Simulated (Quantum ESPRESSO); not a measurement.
## CrNi: single point with PBE

Crystal: CrNi.

```
Ni Cr
1.0
     1.24449    0.71851    4.14780
    -1.24449    0.71851    4.14780
     0.00000   -1.43702    4.14780
Ni Cr
1 1
Direct
  0.50000 0.50000 0.50000
  0.00000 0.00000 0.00000
```

The cell comes from a database or a generator and needn't be the stable form of this composition.

* Program: Quantum ESPRESSO 7.5
* Task: single point
* Functional: PBE
* Potentials or basis: SSSP 1.3 efficiency PBE
* Cutoff: 748 eV
* Density cutoff: 5987 eV
* k mesh: 12 × 12 × 12
* Occupations: fermi-dirac, width 0.05 eV
* Spin: collinear spin, ferromagnetic start
* Starting moments: [2.5, 4.5] μB
* Mixing beta: 0.3
* Most SCF iterations: 120
* SCF threshold: 4e-10 Ry

| Item | Value |
| --- | --- |
| Pressure | 1.7 GPa |
| Band gap on the k mesh | none (metal or under the smearing width) |
| Net moment | 0.00 μB per cell |
| Absolute moment | 0.00 μB per cell |
| Valence electrons inside the program's atomic spheres | Ni 16.77; Cr 12.26 |

Stress tensor (GPa, compression positive):
```
0.65 0.00 0.00
0.00 0.65 0.00
0.00 0.00 3.75
```

Levels at points of the mesh, in eV from the Fermi level:
Spin up:
```tsv
k point	band 12	band 13	band 14	band 15	band 16	band 17	band 18	band 19	band 20	band 21
(0.00, 0.00, 0.00)	-2.08	-1.79	-1.53	-1.53	-0.21	0.03	0.03	1.68	1.68	7.51
(0.00, 0.00, -0.50)	-2.93	-2.25	-1.51	-1.07	-0.28	0.70	2.76	2.89	4.48	8.76
(0.00, -0.50, -0.50)	-1.93	-1.79	-0.28	0.07	0.26	1.40	1.67	2.77	3.03	7.55
(-0.50, -0.50, -0.50)	-1.98	-1.98	-1.67	-1.16	-1.16	-0.31	-0.31	1.40	1.40	14.02
```
Spin down:
```
              k point  band 13  band 14  band 15  band 16  band 17  band 18  band 19  band 20
   (0.00, 0.00, 0.00)    -1.79    -1.53    -1.53    -0.21     0.03     0.03     1.68     1.68
  (0.00, 0.00, -0.50)    -2.25    -1.51    -1.07    -0.28     0.70     2.76     2.89     4.48
 (0.00, -0.50, -0.50)    -1.79    -0.28     0.07     0.26     1.40     1.67     2.77     3.03
(-0.50, -0.50, -0.50)    -1.98    -1.67    -1.16    -1.16    -0.31    -0.31     1.40     1.40
```

It took 12 min on 1 thread of Arm Neoverse V2, on a shared host, peak memory 0.29 GiB.

Caveat: the starting moments collapsed, and a magnetic state may lie lower.
